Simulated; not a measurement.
**NaLiV2O6: ¹⁷O NMR of the central transition**

Cell: a computed structure from the Materials Project (it need not be an observed phase).

```cif
data_NaLiV2O6
_symmetry_space_group_name_H-M 'C2/c'
_symmetry_Int_Tables_number 15
_cell_length_a 10.7453
_cell_length_b 9.9418
_cell_length_c 5.9383
_cell_angle_alpha 90.000
_cell_angle_beta 113.144
_cell_angle_gamma 90.000
loop_
_atom_site_label
_atom_site_type_symbol
_atom_site_symmetry_multiplicity
_atom_site_Wyckoff_symbol
_atom_site_fract_x
_atom_site_fract_y
_atom_site_fract_z
Na Na 4 e 0.5000 0.4017 0.7500
Li Li 4 e 0.5000 0.2739 0.2500
V V 8 f 0.2981 0.0899 0.7973
O9 O 8 f 0.1274 0.1053 0.6781
O13 O 8 f 0.3747 0.2392 0.8825
O17 O 8 f 0.3487 0.0147 0.5675
```

One atom of each set is listed; the run and its k-mesh use a cell of 20 atoms with edges of 7.32, 7.32, 5.94 Å.

All values are calculated (DFT, r2SCAN, plane waves and PAW, scalar-relativistic, 500 eV cutoff, Γ-centred 4×4×5 k-points, Fermi–Dirac smearing 0.02 eV), not measured.

¹⁷O has I = 5/2 and Q = -25.58 mb (Pyykkö 2018); at 21.1 T its Larmor frequency is ν₀ = 121.8 MHz. Only the quadrupole interaction is simulated: positions count from each site's isotropic chemical shift, and J coupling is left out, as are shift anisotropy and dipolar coupling, which fast spinning averages.

(1) What does the ¹⁷O spectrum (fast magic-angle spinning) show for each site?

## Answers

(1) 

```
site                                                          first shell  C_Q (MHz)     η  P_Q (MHz)  δ_QIS (ppm)  breadth (kHz)
  O9  1 V at 1.69 Å, 1 Li at 1.99 Å, angle 134°; also 2 Na at 2.37–2.57 Å       1.88  0.16       1.88        -1.43          0.391
 O13       1 V at 1.68 Å, 1 Li at 2.09 Å, angle 120°; also 1 Na at 2.42 Å       1.54  0.15       1.54       -0.961          0.262
 O17                  2 V at 1.81–1.82 Å, angle 146°; also 1 Li at 3.27 Å      -2.74  0.35       2.79        -3.15          0.884
```

δ_QIS = −(ν_Q²/30ν₀²)[I(I+1) − 3/4](1 + η²/3) × 10⁶ ppm with ν_Q = 3|C_Q|/[2I(2I−1)]; it falls as 1/B₀² in ppm, and the breadth as 1/B₀ in kHz.

At O17 V_zz runs parallel to the line that joins its two neighbours (within 4°).

At this cell the r2SCAN pressure is -7 GPa, so with r2SCAN the cell would shrink if it were relaxed. The entry's cell may itself be off. The largest force is 1.4 eV/Å, so the atoms aren't at the calculated equilibrium and relaxing them would move these values.

Hardware: 1 thread of Arm Neoverse V2 (aarch64; 8 cores open to the job, memory cap 2.5 GiB, no GPU), a shared host with a load of 0.3 a core. Wall time 2.1 min, CPU time 2.1 min, peak memory 1.4 GiB.
